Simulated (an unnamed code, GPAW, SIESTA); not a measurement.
One calculation of MgS3, 3 ways

```
S Mg
1.0
     4.23063    0.00000    0.00000
     0.00000    4.83045    0.00000
     0.00000    0.00000    3.66443
S Mg
3 1
Cartesian
  2.1281 2.4633 2.3374
  -0.0188 0.0570 1.2737
  2.1127 0.0028 2.0503
  -0.0269 2.3952 0.4042
```

The cell comes from a database or a generator and needn't be the stable form of this composition.

Atoms were shifted at random by some hundredths of an Å from the given cell, which wasn't relaxed again for these runs.

Alike in all runs: task single point; functional PBEsol; k mesh 6 × 6 × 7; occupations fermi-dirac, width 0.05 eV; no spin polarisation; no spin-orbit coupling. Pressure is positive in compression and, in plane waves, holds the error of the finite cutoff.

```json
{"program and potentials": "unnamed code, all-electron LAPW, scalar-relativistic", "plane-wave cutoff (eV)": "-", "notes": "-", "pressure (GPa)": "-1.67", "largest force (eV/Å)": "0.549", "energy over the undisturbed cell (meV/atom)": "-"}
{"program and potentials": "GPAW, PAW data sets generated for this functional", "plane-wave cutoff (eV)": "800", "notes": "-", "pressure (GPa)": "-1.63", "largest force (eV/Å)": "0.553", "energy over the undisturbed cell (meV/atom)": "7.46"}
{"program and potentials": "SIESTA, files PseudoDojo sr-pbesol-0.4.1-standard, DZP (energy shift 0.003 Ry; two zetas on semicore shells)", "plane-wave cutoff (eV)": "-", "notes": "atomic basis", "pressure (GPa)": "-0.32", "largest force (eV/Å)": "0.612", "energy over the undisturbed cell (meV/atom)": "7.77"}
```

Force on atom 2 (S), eV/Å:

| program and potentials | x | y | z |
| --- | --- | --- | --- |
| unnamed code, all-electron LAPW, scalar-relativistic | 0.068 | -0.544 | 0.018 |
| GPAW, PAW data sets generated for this functional | 0.070 | -0.548 | 0.010 |
| SIESTA, files PseudoDojo sr-pbesol-0.4.1-standard, DZP (energy shift 0.003 Ry; two zetas on semicore shells) | 0.090 | -0.605 | -0.004 |

The pressure spans -1.67 (unnamed code, all-electron LAPW, scalar-relativistic) to -0.32 GPa (SIESTA, files PseudoDojo sr-pbesol-0.4.1-standard, DZP (energy shift 0.003 Ry; two zetas on semicore shells)), with all-electron results at -1.67. Rows in atomic bases carry the error of their basis and grid, which can be large.

Differences between rows come from potentials, basis sets and numerical settings, since the functional is the same but for its coding. Runs on potential files found faulty are left out.

Wall-clock times with 4 atoms in the input: PBEsol single point in the unnamed code, 52 s on 2 threads of Arm Neoverse V2. Each time covers all that its run computed. The hosts were shared, so the times are rough. The unnamed code was a development build.
